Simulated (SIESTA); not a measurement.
**MnAu under changes of volume**

One of the cells (16.827 Å³/atom); the others are scaled copies at fixed shape and fractional positions:

```xyz
2
Lattice="3.1887 0.0000 0.0000 0.0000 3.1887 0.0000 0.0000 0.0000 3.3099" Properties=species:S:1:pos:R:3 pbc="T T T"
Au    0.0000    0.0000    0.0000
Mn    1.5944    1.5944    1.6549
```

The cell comes from a database or a generator and needn't be the stable form of this composition.

```yaml
Program: SIESTA 5.4.2
Functional: LDA
Potentials_or_basis: PseudoDojo 0.4 standard (LDA files)
Basis: DZP (energy shift 0.003 Ry; two zetas on semicore shells)
Grid_cutoff: 800 Ry
Energy_shift: 0.003 Ry
k_mesh: 6 × 6 × 6
Occupations: fermi-dirac, width 0.05 eV
Spin: collinear spin, ferromagnetic start
Starting_moments: "[0.0, 4.0] μB"
```

```csv
volume (Å³/atom),energy over the lowest point (meV/atom),pressure (GPa),moment (μB per cell)
15.818,0.00,-6.4,3.88
16.154,16.44,-8.9,3.92
16.491,37.39,-10.7,4.00
16.827,?,?,?
17.164,88.38,-13.8,4.14
17.500,118.76,-15.3,4.17
17.837,152.48,-16.8,4.18
```

Problem. What does the run at 16.827 Å³/atom give?

Solution. Energy over the lowest point 61.44 meV/atom; pressure -12.2 GPa; moment 4.08 μB per cell.

Worked out: A Birch-Murnaghan fit of order 3 (a polynomial in V^(-2/3)) to the other rows has no minimum within the range. It gives 61.07 meV/atom at 16.827 Å³/atom, against the run's 61.44, and -dE/dV = -12.2 GPa, against -12.2. A parabola through the other rows of the moment, of slope 0.163 μB per Å³/atom there, gives 4.07 μB, against the run's 4.08.

Energies are extrapolated to zero smearing.

Caveats: short orbitals over semicore shells can move pressures by several GPa; the basis of atomic orbitals isn't converged, which shifts pressures, moduli and gaps.

Run times: 7 timed runs behind this (LDA single point; inputs of 2 atoms) took 63 to 77 s of wall time each (median 71 s), on one thread of Intel Xeon Platinum 8488C (Sapphire Rapids). Launch command of the longest: `siesta < MnAu.fdf > MnAu.out 2>&1`. The hosts were shared, so the times are rough.
